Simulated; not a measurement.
# PI3: crystal against free molecules

Computed with DFT PBE+D3(BJ), scalar-relativistic, plane waves, PAW.

Cutoff 420 eV; k points 6×6×4 on the computed 8-atom cell (Γ-centred); Gaussian smearing, width 0.02 eV; no spin polarisation.

The relaxed primitive cell holds 2 PI3 (symmetry kept; residual pressure 0.00 GPa). Each molecule is also computed alone in a box with 9 Å or more between images, first as cut from the crystal, then relaxed.

```cif
data_structure
_symmetry_space_group_name_H-M 'P6_3'
_symmetry_Int_Tables_number 173
_cell_length_a 6.9958
_cell_length_b 6.9958
_cell_length_c 7.1530
_cell_angle_alpha 90.000
_cell_angle_beta 90.000
_cell_angle_gamma 120.000
_cell_volume 303.17
loop_
_atom_site_label
_atom_site_type_symbol
_atom_site_symmetry_multiplicity
_atom_site_Wyckoff_symbol
_atom_site_fract_x
_atom_site_fract_y
_atom_site_fract_z
_atom_site_occupancy
P1 P 2 b 0.66667 0.33333 0.64775 1
I1 I 6 c 0.33538 0.31591 0.49942 1
```

What is the lattice energy?

-0.927 eV (-89.5 kJ/mol) a molecule against the relaxed free molecules, without zero-point or thermal terms. Free molecules keep the site symmetry that they have in the crystal, and one conformer stands for all of a formula. The molecules are strained by 0.006 eV each in the crystal, which takes 151.6 Å³ a molecule. The gap on the mesh is 1.88 eV in the crystal and 2.64 eV between the free molecule's highest filled and lowest empty level.

Spin-orbit coupling is left out.

Cost: 3 runs of about 2 core-minutes in all, on Arm Neoverse V2 (shared hosts).